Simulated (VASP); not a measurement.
Wanted: the native input for a VASP 6.6.1 run.

```
Task                   : relaxation of cell and atoms
Functional             : PBE
Potentials or basis    : VASP PAW PBE potentials, release 64 (B, W_sv)
Cutoff                 : 520 eV
k mesh                 : 8 × 8 × 8
Occupations            : gaussian, width 0.1 eV
Spin                   : no spin polarisation
Further INCAR settings : ALGO = Normal; EDIFF = 1e-07; IBRION = 2; POTIM = 0.3; EDIFFG = -0.005; NSW = 60; ISIF = 3
```

The structure of BW2 lies in POSCAR:

```
BW2                                     
1.0
   -2.7934877564      2.7934877564      2.3944075262
    2.7934877564     -2.7934877564      2.3944075262
    2.7934877564      2.7934877564     -2.3944075262
  B               W             
     2     4
Direct
     0.2500000000000000    0.2500000000000000    0.0000000000000000
     0.7500000000000000    0.7500000000000000    0.0000000000000000
     0.6704294231940638    0.1704294231940567    0.8408588463881205
     0.1704294231940567    0.3295705768059362    0.5000000000000000
     0.3295705768059362    0.8295705768059362    0.1591411536118795
     0.8295705768059362    0.6704294231940638    0.5000000000000000
```

One way to write it, as run:

INCAR

```
PREC = Accurate
ENCUT = 520
EDIFF = 1E-7
ISMEAR = 0
SIGMA = 0.1
LREAL = F
LASPH = T
NELM = 120
ALGO = Normal
ISIF = 3
LWAVE = F
LCHARG = F
GGA = PE
IBRION = 2
NSW = 60
EDIFFG = -0.005
POTIM = 0.3
```

KPOINTS

```
regular mesh
0
Gamma
  8 8 8
```

Potentials or basis: VASP PAW PBE potentials, release 64 (B, W_sv).

Run with:

```bash
$ cat potpaw_PBE.64/B/POTCAR potpaw_PBE.64/W_sv/POTCAR > POTCAR
$ mpirun -np 1 vasp_std > vasp.out
```

Results of the run:

| Quantity | Value |
| --- | --- |
| Relaxed volume | 12.45 Å³/atom |
| Relaxed cell | a = 4.619 Å, b = 4.619 Å, c = 4.619 Å, α = 105.59°, β = 105.59°, γ = 117.55° |
| Space group after relaxing (to 0.05 Å) | I4/mcm (No. 140) |
| Energy gained by relaxing | 0.0 meV/atom |
| Ionic steps | 5 |
| Pressure after relaxing | 0.0 GPa |
| Band gap on the k mesh | none (metal or under the smearing width) |

It took 3.7 min on 1 thread of Intel(R) Xeon(R) Platinum 8488C (Sapphire Rapids), on a shared host, peak memory 0.29 GiB.
